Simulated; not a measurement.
# Mn3Si (Fm-3m): notebook

The runs below take Mn3Si through relaxation of cell and atoms, with PBEsol.

Program: an electronic-structure code. These are calculated values, not measurements. Logs are shortened: lines on timing, memory, paths and dates and some standing lists are left out, and cuts for length are marked.

**1. Starting point**

It takes space group Fm-3m (No. 225, cubic). Conventional cell: a = 5.722 Å, b = 5.722 Å, c = 5.722 Å, α = 90.00°, β = 90.00°, γ = 90.00°. Mn (site symmetry -43m) is surrounded by 4 Mn at 2.48 Å and 4 Si at 2.48 Å. Mn (site symmetry m-3m) is surrounded by 8 Mn at 2.48 Å. Si (site symmetry m-3m) has 8 Mn at 2.48 Å as nearest neighbours.

**2. Relaxation of cell and atoms, PBEsol, collinear spin, ferromagnetic start, target pressure 10 GPa, at which the enthalpy is minimised**

File input.yaml:

```yaml
crystal:
  lattice:
    - [0.0, 2.861, 2.861]
    - [2.861, 0.0, 2.861]
    - [2.861, 2.861, 0.0]
  atoms:
    - { symbol: Mn, position: [0.75, 0.75, 0.75], spin: 4.0 }
    - { symbol: Mn, position: [0.25, 0.25, 0.25], spin: 4.0 }
    - { symbol: Mn, position: [0.5, 0.5, 0.5], spin: 4.0 }
    - { symbol: Si, position: [0.0, 0.0, 0.0] }
hamiltonian:
  xc: pbesol
  pseudopotentials: { kind: paw }
magnetization:
  spin_polarized: true
kpoints:
  mp_grid: { grid: [8, 8, 8] }
scf:
  occupations: { method: fermi_dirac, width: 0.05 }
output:
  forces: true
  stress: true
  eigenvalues: true
relax:
  f_tol: 0.01
  max_steps: 40
  cell: { stress_tol: 0.05, p_target: 10.0 }
```

Potentials or basis: built-in PAW.

Run with:

```console
$ dft run input.yaml --threads 2 --pin off --max-ram 5632MiB --backend cpu --events-out ev --progress --plain --runs-dir out
```

The program printed:

```text
Warning: RAYON_NUM_THREADS=2 ignored (pool sized by the plan → 2); use --threads N
Engine: dft, x86_64-unknown-linux-gnu
Pseudopotentials: kind: paw
Pseudopotential: Mn, paw, valence charge 15, recommended cutoff 420 eV (normal), Mn.paw
Pseudopotential: Si, paw, valence charge 4, recommended cutoff 420 eV (normal), Si.paw
Functional definition: PBEsol
  exchange = pbesol_x
  correlation = pbesol_c
Crystal: 4 atoms, lattice volume = 46.836 Å³
Basis set: ecut = 420 eV, 941 PW (Γ), exchange–correlation on 60×60×60 points (8 copies of the dense FFT grid, shifted against one another)
Bands: 37, of which v1, the nominal top of the filled ones, is band 25 counted from 1 (24 counted from 0)
Symmetry: 48 space group operations
Space group: Fm-3m (ITA 225), of the structure as read, at distance tolerance 3.6e-5 Å
Magnetic group: BNS 225.116 (UNI 1618), of the structure as read, at distance tolerance 3.6e-5 Å
k-points: 29 of 512
Non-local potential: Mn, projectors of the file, l = 0: 3, l = 1: 2, l = 2: 3, l = 3: 1
Non-local potential: Si, projectors of the file, l = 0: 2, l = 1: 2, l = 2: 2
PAW form: soft (Blöchl's): semilocal exchange-correlation on the pseudo side does not see the compensation charge
PAW frozen core: Mn, regenerated for the run's functional, and the local potential with it (the file was generated under x = pbe(κ = 0.804, μ = 0.2195149727645171), c = pbe(β = 0.06672455060314922))
PAW frozen core: Si, regenerated for the run's functional, and the local potential with it (the file was generated under x = pbe(κ = 0.804, μ = 0.2195149727645171), c = pbe(β = 0.06672455060314922))
PAW one-centre angular grid: Mn, 590 points (default); XC on 64 Gauss nodes
PAW one-centre angular grid: Si, 110 points (default); XC on 64 Gauss nodes
Initial density: superposition of atomic densities (chi_scale 0.1, normalization cell)
Starting moments: Σ|m| = 12 μB on 3 of 4 sites
Initial wavefunctions: pseudopotential atomic-orbital guess
Functional: x = pbesol(κ = 0.804, μ = 0.12345679012345678), c = pbesol(β = 0.046)
SCF iter   1: F=—  HF=-12224.032122 eV  |F-HF|=—  |Δ(HF+E_count)|=         —  Δρ=9.81e-2 (↑9.81e-2 ↓3.96e-2)  dr2=2.25e0  dr2_m=1.77e0  M=9.145 μB ∫|m|=9.463 μB  β_m=0.30  ethr=3.10e-3  ⟨swp⟩=5.5  Hψ=7756  notcnv=0
Mixer restart at iter 1: flushing history
preconditioner: auto → Kerker (q_TF=auto, 2.749 Å⁻¹)  [metal: Δε(μ)=0.014 eV  Ē_g=8.487 eV  σ=0.050 eV  W_gap=0.07  n_scr=14 (ndim 8)  ℏωp=27.1 eV  f_vac=0.000  D(μ)=3.93/eV (n_scr^D=58)]
spin=Collinear: Kerker preconditioning applied to the charge; magnetization (m = ρ↑ − ρ↓) channel mixes plain (no charge-response kernel on spin).
SCF iter   2: F=—  HF=-12224.036489 eV  |F-HF|=—  |Δ(HF+E_count)|=   4.37e-3  Δρ=5.22e-2 (↑5.22e-2 ↓3.97e-2)  dr2=3.05e-1  dr2_m=8.46e-1  M=9.005 μB ∫|m|=9.348 μB  β_m=0.48  ethr=3.10e-3  ⟨swp⟩=2.5  Hψ=3539  notcnv=0  defer=149
SCF iter   3: F=—  HF=-12226.387581 eV  |F-HF|=—  |Δ(HF+E_count)|=    2.35e0  Δρ=4.06e-2 (↑3.19e-2 ↓4.06e-2)  dr2=1.96e-1  dr2_m=5.46e-1  M=8.194 μB ∫|m|=8.595 μB  β_m=0.74  ethr=6.22e-4  ⟨swp⟩=2.6  Hψ=3208  notcnv=0  defer=150
SCF iter   4: F=—  HF=-12231.860729 eV  |F-HF|=—  |Δ(HF+E_count)|=         —  Δρ=2.15e-1 (↑2.15e-1 ↓1.74e-1)  dr2=7.26e-1  dr2_m=1.61e1  M=2.829 μB ∫|m|=3.039 μB  β_m=1.00  ethr=4.01e-4  ⟨swp⟩=3.3  Hψ=3585  notcnv=0  defer=149
Mixer restart at iter 4: flushing history
SCF iter   5: F=—  HF=-12229.357945 eV  |F-HF|=—  |Δ(HF+E_count)|=    2.50e0  Δρ=4.67e-2 (↑3.31e-2 ↓4.67e-2)  dr2=2.19e0  dr2_m=3.97e-2  M=2.812 μB ∫|m|=2.934 μB  β_m=0.74  ethr=1.02e-4  ⟨swp⟩=3.5  Hψ=5637  notcnv=0  defer=160
SCF iter   6: F=—  HF=-12229.409035 eV  |F-HF|=—  |Δ(HF+E_count)|=   5.11e-2  Δρ=6.51e-2 (↑6.51e-2 ↓1.81e-2)  dr2=9.03e-1  dr2_m=6.24e-1  M=2.046 μB ∫|m|=2.203 μB  β_m=0.60  ethr=1.02e-4  ⟨swp⟩=4.0  Hψ=5858  notcnv=0  defer=159
SCF iter   7: F=—  HF=-12229.054613 eV  |F-HF|=—  |Δ(HF+E_count)|=   3.54e-1  Δρ=4.24e-2 (↑3.75e-2 ↓4.24e-2)  dr2=3.18e-2  dr2_m=6.84e-1  M=1.798 μB ∫|m|=2.493 μB  β_m=0.80  ethr=1.02e-4  ⟨swp⟩=3.0  Hψ=5076  notcnv=0  defer=164
SCF iter   8: F=—  HF=-12229.078974 eV  |F-HF|=—  |Δ(HF+E_count)|=   2.44e-2  Δρ=4.28e-2 (↑4.10e-2 ↓4.28e-2)  dr2=1.74e-2  dr2_m=7.52e-1  M=1.623 μB ∫|m|=2.805 μB  β_m=0.20  ethr=6.50e-5  ⟨swp⟩=2.0  Hψ=2911  notcnv=0  defer=164
SCF iter   9: F=-12229.024139 eV  HF=-12229.133094 eV  |F-HF|=1.09e-1  |Δ(HF+E_count)|=   5.41e-2  Δρ=4.67e-2 (↑4.67e-2 ↓4.60e-2)  dr2=4.16e-3  dr2_m=9.21e-1  M=1.274 μB ∫|m|=3.483 μB  β_m=0.17  ethr=3.55e-5  ⟨swp⟩=2.0  Hψ=3083  notcnv=0  defer=164
SCF iter  10: F=-12229.047878 eV  HF=-12229.136113 eV  |F-HF|=8.82e-2  |Δ(HF+E_count)|=         —  Δρ=4.25e-2 (↑4.25e-2 ↓4.06e-2)  dr2=2.68e-3  dr2_m=7.41e-1  M=1.104 μB ∫|m|=3.883 μB  β_m=0.90  ethr=8.48e-6  ⟨swp⟩=2.0  Hψ=3597  notcnv=0  defer=166
Mixer restart at iter 10: flushing history
SCF iter  11: F=—  HF=-12229.079285 eV  |F-HF|=—  |Δ(HF+E_count)|=   5.68e-2  Δρ=1.75e-2 (↑1.52e-2 ↓1.75e-2)  dr2=3.79e-3  dr2_m=1.14e-1  M=1.023 μB ∫|m|=4.269 μB  β_m=0.95  ethr=5.46e-6  ⟨swp⟩=2.4  Hψ=4260  notcnv=0  defer=166
[... 98 lines left out ...]
SCF iter   7: F=—  HF=-12229.218552 eV  |F-HF|=—  |Δ(HF+E_count)|=   3.38e-7  Δρ=7.50e-6 (↑7.50e-6 ↓7.49e-6)  dr2=9.73e-8  dr2_m=5.87e-10  M=1.272 μB ∫|m|=2.719 μB  β_m=0.74  ethr=7.12e-11  ⟨swp⟩=2.2  Hψ=3579  notcnv=0
SCF iter   8: F=—  HF=-12229.218553 eV  |F-HF|=—  |Δ(HF+E_count)|=   2.32e-7  Δρ=1.11e-6 (↑7.12e-7 ↓1.11e-6)  dr2=1.27e-9  dr2_m=2.74e-11  M=1.272 μB ∫|m|=2.719 μB  β_m=0.87  ethr=7.12e-11  ⟨swp⟩=2.0  Hψ=3538  notcnv=0
SCF iter   9: F=—  HF=-12229.218553 eV  |F-HF|=—  |Δ(HF+E_count)|=   3.86e-9  Δρ=3.61e-7 (↑1.64e-7 ↓3.61e-7)  dr2=9.18e-11  dr2_m=6.54e-12  M=1.272 μB ∫|m|=2.719 μB  β_m=0.93  ethr=2.60e-12  ⟨swp⟩=2.5  Hψ=3456  notcnv=0
SCF iter  10: F=—  HF=-12229.218553 eV  |F-HF|=—  |Δ(HF+E_count)|=  1.47e-10  Δρ=1.64e-7 (↑1.15e-7 ↓1.64e-7)  dr2=3.16e-12  dr2_m=6.78e-12  M=1.272 μB ∫|m|=2.719 μB  β_m=0.97  ethr=1.00e-12  ⟨swp⟩=2.2  Hψ=2509  notcnv=0
SCF iter  11: F=-12229.218553 eV  HF=-12229.218553 eV  |F-HF|=5.46e-12  |Δ(HF+E_count)|=  3.64e-12  Δρ=7.92e-8 (↑3.13e-8 ↓7.92e-8)  dr2=4.16e-12  dr2_m=5.50e-13  M=1.272 μB ∫|m|=2.719 μB  ethr=1.00e-12  ⟨swp⟩=2.9  Hψ=6268  notcnv=0
the starting moments were not kept: 2 of 3 ended reversed and 1 kept their direction, counting a site from 0.1 μB. The largest reversed, site 1 (counted from 0, in the order of the report's site_moments_mub), started with +4.0 μB and closes at -3.3e-1 μB in its sphere.
SCF 6 converged in 11 iterations: F = -12229.218553 eV  dr2 = 4.16e-12
relax step   6: F+E_penalty+E_count = -12229.21855269 eV  Δ(F+E_penalty+E_count) = +1.185e-3 eV  max|allowed force component| = 3.701e-17 eV/Å  Δτ_max = 0.0000 Å  P = +9.985 GPa  Ω = 41.320 Å³  stress off target by 1.47e-2 GPa  SCF on the basis re-selected at this cell (its energy is not comparable with the rows above)  (11 SCF iters)
basis re-selected at this cell: Δ(F+E_penalty+E_count) = +1.185e-3 eV, ΔP = -0.010 GPa vs the last step (what re-selecting the basis moved, of the pressure what is left beyond the Pulay correction that the steps carried, after the strain that the cell walked since its last selection, with what the two solves' SCF thresholds leave and, on support functions, any second-order correction that the steps lacked; it is no measure of the basis error at this ecutwfc). The dense FFT grid was sized anew with the basis: this SCF ran on 27×27×27 points, the steps before it on 30×30×30, so part of this shift can come from that change (see relax.cell in the input reference). This SCF's stress stands 1.47e-2 GPa from its target on what of the cell is left free (relax.cell.stress_tol is 5.00e-2 GPa) and its largest allowed force component is 3.70e-17 eV/Å (relax.f_tol is 1.00e-2 eV/Å): within both
an SCF from ferrimagnetic starting moments (4.00, -4.00, 4.00, 0.00 Bohr magnetons, atom by atom) was not made, so that it is not known whether that order lies lower: the deck asks for what bars it, or types moments that do (magnetization.spin_polarized, in the input reference, names some of the keys), or the run goes by scf.lower_state_search: light, the default, which as a rule tries one only behind a close that has lost an order of both signs, or on which an open d or half-filled 4f shell of a PAW file has lost a moment that was set nearer to Hund's than to what is left; or, under a Hubbard U, one that names an f shell that the input leaves bare beside given moments, or a larger moment for a shell of low spin that is given one. standard, with a start from the atoms, tries one behind each close (in a relaxation, ahead of its steps or at their end). To set out from that order, type those moments (crystal.atoms[].spin; where shells were raised to Hund's moment, beside crystal.symmetry.detect: false) under scf.lower_state_search: light. The bands of the close that named these starting moments, or of the one ahead of a search that led to it (under cold or Methfessel-Paxton smearing those of the Gaussian ahead of it) read a cost of +43.92 meV for the turn to them, carried on from a small turn (+43.92 by the pairs of d shells alone)
SCF converged after 11 iterations
Magnetization: 1.2720 μB (25.1360 up, 23.8640 down)
Absolute magnetization: 2.7195 μB (∫|ρ↑−ρ↓|, with the PAW one-centre terms)
Spin contamination: 0.5642 ħ² per cell (⟨S²⟩ above its minimum at these occupations)
Per-site moments (μB) at R_I (Å): [(-0.3334105668835828, 0.9802353027410409), (-0.3334105668835828, 0.980235302741041), (1.8622681995758035, 0.980235302741041), (0.022016520139371082, 0.9802353027410409)]
Free energy (F): -12229.218553 eV
Harris-Foulkes:  -12229.218553 eV  (|F-HF|=5.46e-12)
Internal energy: -12229.181185 eV  (E = F + TS)
E sigma→0 (E₀):  -12229.199869 eV
Entropy (-TS):   -0.037367 eV (-9.342 meV/atom)
Fermi energy:    19.689119 eV
--- Per-component energies (eV) ---
  E_band       = -444.867758
  E_kinetic    = 981.775856
  E_local      = -5364.165263  (includes V_loc(G=0)·N_el)
  E_nonlocal   = 743.608864
  E_hartree    = 2288.974959
  E_xc         = -405.396530
  E_vxc        = -498.171428  (∫ρ·V_xc dr)
  E_paw        = -4303.787503  (= ΣΔE_a)
  E_vpaw       = -885.865665  (= ΣTr[D̂ρ^β])
  E_aug_tail   = -0.000024  (compensation charges beyond the density's cutoff)
  E_ewald      = -6170.732056
  E_core_change = 0.540512  (= ΣΔE_core)
  E_smearing   = -0.037367  (= −TS)
  E_closure    = -0.000000  (closes the sum)
  Σ components = -12229.218553   (vs F -12229.218553, Δ=0.00e0)
--- Forces (eV/Å), atoms counted from 1 ---
  atom   1  Mn    -0.00000000     0.00000000     0.00000000
  atom   2  Mn     0.00000000    -0.00000000    -0.00000000
  atom   3  Mn     0.00000000    -0.00000000    -0.00000000
  atom   4  Si    -0.00000000     0.00000000    -0.00000000
  max |Σ_I F_I| component: 3.70e-17 eV/Å
--- Stress (GPa, compression-positive) ---
        9.985329       0.000000      -0.000000
        0.000000       9.985329       0.000000
       -0.000000       0.000000       9.985329
  P = ⅓ Tr σ = 9.9853 GPa (99.853 kbar)
--- Band table (eV; the first three rows and the last of 58) ---
  k-point 0 ↑: bands = ["-60.3383", "-58.7678", "-58.7289", "-29.2510", "-29.2510", "-29.2510", "-27.7533", "-27.7533", "-27.7533", "-27.5906", "-27.5906", "-27.5906", "7.9831", "15.2281", "15.2281", "15.4801", "15.4801", "15.4801", "16.9997", "16.9997", "16.9997", "19.7812", "19.7812", "20.3255", "20.3255", "20.3255", "21.0894", "21.0894", "24.4786", "25.0935", "25.0935", "25.0935", "26.3746", "26.3746", "26.3746", "30.2278", "30.2278"]
[... 3 lines left out ...]
--- Relaxed structure (5 steps of the walk, 5 accepted, 1 SCFs on fresh bases) ---
  F+E_penalty+E_count = -12229.21855269 eV   max|allowed force component| = 3.701e-17 eV/Å   (the final SCF, on the basis selected at the relaxed cell)
  cell:  # Å, volume = 41.3197 Å³
    - [6.528447576847665e-35, 2.743947228638615, 2.743947228638615]
    - [2.743947228638615, -4.315143406328473e-34, 2.743947228638615]
    - [2.743947228638615, 2.743947228638615, -1.9107645123358464e-34]
  atoms:
    - { symbol: Mn, position: [0.75, 0.75, 0.75] }
    - { symbol: Mn, position: [0.25, 0.25, 0.25] }
    - { symbol: Mn, position: [0.5, 0.5, 0.5] }
    - { symbol: Si, position: [1.7554213319619703e-33, -1.5807639352805478e-33, -1.0381876263249797e-33] }
```

It took 25 s on 2 threads of AMD EPYC 7R43 (Zen 3), shared host; peak memory 0.46 GiB.

Results:

- Free energy: -12229.2186 eV
- Relaxed volume: 10.33 Å³/atom
- Relaxed cell: a = 3.881 Å, b = 3.881 Å, c = 3.881 Å, α = 60.00°, β = 60.00°, γ = 60.00°
- Space group after relaxing (to 0.05 Å): Fm-3m (No. 225)
- Energy change on relaxing (the enthalpy is what falls): -36.9 meV/atom
- Ionic steps: 6
- Pressure after relaxing: 10.0 GPa
- Band gap on the k mesh: none (metal or under the smearing width)
- Net moment: 1.27 μB per cell
- Absolute moment: 2.72 μB per cell
- Site moments: Mn -0.33, +1.86; Si +0.02 μB

The path:
```tsv
step	energy change (eV)	largest force (eV/Å)	volume (Å³)
1	0.0000	0.0000	46.84
2	-0.1997	0.0000	42.80
3	-0.1304	0.0000	41.05
4	-0.1505	0.0000	41.35
5	-0.1488	0.0000	41.32
6	-0.1477	0.0000	41.32
```

Final structure:
```
CELL_PARAMETERS angstrom
0.00000 2.74395 2.74395
2.74395 0.00000 2.74395
2.74395 2.74395 0.00000
ATOMIC_POSITIONS crystal
Mn 0.75000 0.75000 0.75000
Mn 0.25000 0.25000 0.25000
Mn 0.50000 0.50000 0.50000
Si 0.00000 0.00000 0.00000
```

Caveat: the plane-wave basis is chosen anew once the cell has moved, so the energies of steps on either side of that aren't comparable; the PAW data sets come from PBE, with cores solved anew for the run's functional, which leaves a small shift of forces and pressure; the starting moments weren't kept.

**3. Relaxation of cell and atoms, PBEsol, collinear spin, ferromagnetic start, target pressure 20 GPa, at which the enthalpy is minimised**

Edit input.yaml of step 2 so:

```diff
@@ -26,2 +26,2 @@
   max_steps: 40
-  cell: { stress_tol: 0.05, p_target: 10.0 }
+  cell: { stress_tol: 0.05, p_target: 20.0 }
```

Potentials or basis: built-in PAW.

Run with:

```console
$ dft run input.yaml --threads 2 --pin off --max-ram 5632MiB --backend cpu --events-out ev --progress --plain --runs-dir out
```

Wall time 23 s (2 threads of AMD EPYC 7R43 (Zen 3), shared host); peak memory 0.46 GiB.

It converged, with:

| Property | Result |
| --- | --- |
| Free energy | -12229.0950 eV |
| Relaxed volume | 10.00 Å³/atom |
| Relaxed cell | a = 3.838 Å, b = 3.838 Å, c = 3.838 Å, α = 60.00°, β = 60.00°, γ = 60.00° |
| Space group after relaxing (to 0.05 Å) | Fm-3m (No. 225) |
| Energy change on relaxing (the enthalpy is what falls) | -6.0 meV/atom |
| Ionic steps | 6 |
| Pressure after relaxing | 20.0 GPa |
| Band gap on the k mesh | none (metal or under the smearing width) |
| Net moment | 1.44 μB per cell |
| Absolute moment | 2.17 μB per cell |
| Site moments | Mn -0.16, +1.68; Si +0.02 μB |

Step by step:
```csv
step,energy change (eV),largest force (eV/Å),volume (Å³)
1,0.0000,0.0000,46.84
2,-0.1481,0.0000,41.31
3,0.0365,0.0000,39.53
4,-0.0293,0.0000,40.01
5,-0.0256,0.0000,39.98
6,-0.0241,0.0000,39.98
```

Final structure:
```
Mn Si
1.0
     0.00000    2.71401    2.71401
     2.71401    0.00000    2.71401
     2.71401    2.71401    0.00000
Mn Si
3 1
Direct
  0.75000 0.75000 0.75000
  0.25000 0.25000 0.25000
  0.50000 0.50000 0.50000
  0.00000 0.00000 0.00000
```

Levels at points of the mesh, in eV from the Fermi level:
Spin up:
```
             k point  band 22  band 23  band 24  band 25  band 26  band 27  band 28  band 29
  (0.00, 0.00, 0.00)     0.12     0.12     0.56     0.56     0.56     1.39     1.39     5.16
 (0.00, 0.00, -0.50)    -0.93    -0.93    -0.84    -0.02    -0.02     0.67     0.67     1.02
(0.00, -0.50, -0.50)    -2.25    -0.56    -0.43    -0.43     0.34     0.57     0.96     0.96
```
Spin down:
```csv
k point,band 22,band 23,band 24,band 25,band 26,band 27
"(0.00, 0.00, 0.00)",0.43,0.43,0.43,1.30,1.30,1.66
"(0.00, 0.00, -0.50)",-1.07,-1.07,-0.96,1.06,1.06,1.54
"(0.00, -0.50, -0.50)",-0.51,-0.51,-0.25,0.36,0.94,1.23
```

Caveat: the plane-wave basis is chosen anew once the cell has moved, so the energies of steps on either side of that aren't comparable; the PAW data sets come from PBE, with cores solved anew for the run's functional, which leaves a small shift of forces and pressure; the starting moments weren't kept.

**4. Relaxation of cell and atoms, PBEsol, collinear spin, ferromagnetic start, target pressure 30 GPa, at which the enthalpy is minimised**

Edit input.yaml of step 3 so:

```diff
@@ -23,2 +23,6 @@
   eigenvalues: true
+  write_density: true
+  write_potential: true
+  elf: true
+  volumetric_format: npy
 relax:
@@ -26,2 +30,2 @@
   max_steps: 40
-  cell: { stress_tol: 0.05, p_target: 20.0 }
+  cell: { stress_tol: 0.05, p_target: 30.0 }
```

Run with:

```console
$ dft run input.yaml --threads 2 --pin off --max-ram 5632MiB --backend cpu --events-out ev --progress --plain --runs-dir out
```

Run time: 24 s. Hardware: 2 threads of AMD EPYC 7R43 (Zen 3), shared host; peak memory 0.45 GiB.

Results (log left out):

- Free energy: -12228.9199 eV
- Relaxed volume: 9.71 Å³/atom
- Relaxed cell: a = 3.802 Å, b = 3.802 Å, c = 3.802 Å, α = 60.00°, β = 60.00°, γ = 60.00°
- Space group after relaxing (to 0.05 Å): Fm-3m (No. 225)
- Energy change on relaxing (the enthalpy is what falls): +37.7 meV/atom
- Ionic steps: 6
- Pressure after relaxing: 30.0 GPa
- Band gap on the k mesh: none (metal or under the smearing width)
- Net moment: 1.54 μB per cell
- Absolute moment: 1.75 μB per cell
- Site moments: Mn -0.03, +1.52; Si +0.01 μB

Step by step:
```tsv
step	energy change (eV)	largest force (eV/Å)	volume (Å³)
1	0.0000	0.0000	46.84
2	-0.0642	0.0000	40.32
3	0.2664	0.0000	38.28
4	0.1463	0.0000	38.87
5	0.1492	0.0000	38.85
6	0.1510	0.0000	38.85
```

Final structure:
```cif
data_structure
_symmetry_space_group_name_H-M 'P 1'
_symmetry_Int_Tables_number 1
_cell_length_a 3.8018
_cell_length_b 3.8018
_cell_length_c 3.8018
_cell_angle_alpha 60.000
_cell_angle_beta 60.000
_cell_angle_gamma 60.000
_cell_volume 38.85
loop_
_atom_site_label
_atom_site_type_symbol
_atom_site_fract_x
_atom_site_fract_y
_atom_site_fract_z
_atom_site_occupancy
Mn1 Mn 0.75000 0.75000 0.75000 1
Mn2 Mn 0.25000 0.25000 0.25000 1
Mn3 Mn 0.50000 0.50000 0.50000 1
Si1 Si 0.00000 0.00000 0.00000 1
```

Levels at points of the mesh, in eV from the Fermi level:
Spin up:
| k point | band 23 | band 24 | band 25 | band 26 | band 27 | band 28 |
| --- | --- | --- | --- | --- | --- | --- |
| (0.00, 0.00, 0.00) | 0.15 | 0.49 | 0.49 | 0.49 | 1.39 | 1.39 |
| (0.00, 0.00, -0.50) | -1.05 | -0.93 | 0.02 | 0.02 | 0.67 | 0.67 |
| (0.00, -0.50, -0.50) | -0.49 | -0.49 | -0.49 | 0.35 | 0.50 | 0.96 |
Spin down:
```csv
k point,band 22,band 23,band 24,band 25,band 26,band 27
"(0.00, 0.00, 0.00)",0.50,0.50,0.50,1.40,1.40,1.61
"(0.00, 0.00, -0.50)",-1.07,-1.07,-0.94,1.08,1.08,1.49
"(0.00, -0.50, -0.50)",-0.47,-0.47,-0.44,0.45,0.93,1.33
```

Caveat: the volume moved by over 15 %; the plane-wave basis is chosen anew once the cell has moved, so the energies of steps on either side of that aren't comparable; the PAW data sets come from PBE, with cores solved anew for the run's functional, which leaves a small shift of forces and pressure; the starting moments weren't kept.

**5. The runs side by side**

| cell | target pressure (GPa) | gap on the mesh (eV) | pressure (GPa) | moment (μB) |
| --- | --- | --- | --- | --- |
| relaxed to 10 GPa | 10 | none | 10.0 | 1.27 |
| relaxed to 20 GPa | 20 | none | 20.0 | 1.44 |
| relaxed to 30 GPa | 30 | none | 30.0 | 1.54 |

Alike in all rows: task relaxation of cell and atoms; level PBEsol; potentials or basis built-in PAW; spin collinear, ferromagnetic start; k mesh 8 × 8 × 8; cutoff (eV) 420; smearing fermi-dirac 0.05 eV.

Caveats: the plane-wave basis is chosen anew once the cell has moved, so the energies of steps on either side of that aren't comparable; the PAW data sets come from PBE, with cores solved anew for the run's functional, which leaves a small shift of forces and pressure; the starting moments weren't kept; the volume moved by over 15 % (some runs).

Absolute energies hang on the potentials; compare differences alone.
